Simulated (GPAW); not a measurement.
Runs of GPAW 26.7.0 on TiS2. It takes space group P-3m1 (No. 164, trigonal). Conventional cell: a = 3.412 Å, b = 3.412 Å, c = 5.695 Å, α = 90.00°, β = 90.00°, γ = 120.00°. Around Ti (site symmetry -3m) lie 6 S at 2.43 Å. S (site symmetry 3m) is surrounded by 3 Ti at 2.43 Å. 

| level | U | k mesh | cutoff (eV) | maxiter | convergence | other keys | mesh quality | gap on the mesh (eV) | pressure (GPa) | largest force (eV/Å) |
| --- | --- | --- | --- | --- | --- | --- | --- | --- | --- | --- |
| PBE | - | 5 × 5 × 3 | 600 | 80 | - | several, not listed | coarse | none | 0.6 | 0.08 |
| PBE+U | Ti d U = 8 eV | 7 × 7 × 4 | 450 | 120 | default | - | not flagged | (b) | (a) | 0.20 |
| PBE | - | 7 × 7 × 4 | 500 | 120 | default | - | not flagged | none | 0.6 | 0.09 |
| PBE | - | 6 × 6 × 4 | 600 | 75 | - | several, not listed | not flagged | none | 0.5 | 0.09 |

Alike in all rows: task single point; potentials or basis GPAW PAW data sets (gpaw-data 1.2.1), pw; no spin polarisation; cell as given; smearing fermi-dirac 0.05 eV.

Estimate the missing entries.

(a) 6.6; (b) 1.16.

Caveats: some runs use coarse meshes; the cutoff is short for stress and forces, so pressures can be off by a GPa or more (some runs); an odd mesh through Γ misses points on the zone boundary, where band edges often lie (some runs).

A gap of «none» marks a metal or a gap under the smearing width.

Wall time of the runs with 3 atoms in the input: PBE single point (3 runs), 12 to 20 s each; PBE+U single point, 23 s. They ran on one thread of Arm Neoverse V1. The times give a sense of scale, and aren't a controlled comparison. The hosts were shared with other jobs, which can slow a run.
